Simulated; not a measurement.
Scaling over threads: r2SCAN, BaIn2 (Imma), atoms displaced at random by about 0.04 Å along each cell vector

Program: an electronic-structure code. No other job shared the machine, and each run was timed once from launch to exit. Hardware: an Arm Neoverse N1 node (56 of its 64 cores, memory capped at 64 GiB). Times and memory are rounded to two significant figures, and ratios are formed from the unrounded values. A row is a single run, so small differences between rows aren't established. Precision is the program's default, which can work at lower precision in parts of a run.

Commands are shown without the flags for output files and display.

The folder soft_1 holds one of the program's own sets of PAW files, generated with PBE and used with every functional where the input names it. For this functional the program regenerates the frozen cores at set-up.

| Property | Result |
| --- | --- |
| atoms | 6 |
| valence electrons | 72 |
| cell volume | 197.3 Å³ |
| cutoff | 800 eV |
| k mesh | 6×7×7 |
| k points solved | 148 |
| symmetry operations used (translations within a supercell counted) | 1 |
| plane waves at Γ | 10145 |
| dense FFT grid | 64×64×64 |
| bands at the start | 44 |
| spin | none |
| first density | superposed atoms |

The input file:

```yaml
crystal:
  lattice:
    - [-2.646995, 4.316176, 4.316372]
    - [2.646995, -4.316176, 4.316372]
    - [2.646995, 4.316176, -4.316372]
  atoms:
    - { symbol: Ba, position: [0.707395, 0.464621, 0.262310] }
    - { symbol: Ba, position: [0.303387, 0.547341, 0.757416] }
    - { symbol: In, position: [0.730046, 0.166553, 0.565370] }
    - { symbol: In, position: [0.272778, 0.844587, 0.432966] }
    - { symbol: In, position: [0.089087, 0.160818, 0.925573] }
    - { symbol: In, position: [0.909736, 0.842125, 0.068264] }
kpoints:
  mp_grid: { grid: [6, 7, 7] }
basis: { ecutwfc: 800 }
hamiltonian:
  xc: r2scan
  pseudopotentials: { paw: { folder: soft_1 } }
scf:
  occupations: { method: methfessel_paxton, width: 0.2 }
output: { forces: true, stress: true, eigenvalues: true }
```

Commands:

```bash
taskset -c 8-63 dft run input.yaml --threads 4 --backend cpu --max-ram 64GiB
taskset -c 8-63 dft run input.yaml --threads 16 --backend cpu --max-ram 64GiB
taskset -c 8-63 dft run input.yaml --threads 28 --backend cpu --max-ram 64GiB
taskset -c 8-63 dft run input.yaml --threads 42 --backend cpu --max-ram 64GiB
taskset -c 8-63 dft run input.yaml --backend cpu --max-ram 64GiB
```

| threads | wall time | speed-up | efficiency | SCF clock | outside it | CPU time | SCF iterations | peak memory (GiB) | workers pinned | remarks |
| --- | --- | --- | --- | --- | --- | --- | --- | --- | --- | --- |
| 4 | 4.1 min | 1.0 | 100 % | 4.1 min | 1.0 s | 16 min | 9 | 3.2 | no | workers unbound |
| 16 | 63 s | 3.8 | 96 % | 63 s | 0.65 s | 17 min | 9 | 4.2 | no | workers unbound |
| 42 | 27 s | 9.1 | 87 % | 26 s | 0.72 s | 18 min | 9 | 7.0 | yes |  |
| 56 | 22 s | 11 | 79 % | 21 s | 0.74 s | 19 min | 9 | 8.1 | yes |  |

The SCF clock is the program's own. It runs from the start of the first SCF loop to the final result and holds forces, stress, later SCFs and response steps. Outside it lie start-up, exit and the set-up ahead of the first loop, which depends on the cell and the method.

«workers unbound»: the program didn't bind its workers to cores in this run.

Speed-up and efficiency count from the run on 4 threads. What limits the scaling wasn't traced.

The workers were bound to cores in some of these runs and not in others, so the runs aren't quite one series.

Problem. What is the wall time on 28 threads?

Solution. It took 38 s, a speed-up of 6.4 and an efficiency of 92 %, with 17 min of CPU time. Its workers were bound to cores, unlike those of the run on 4 threads.
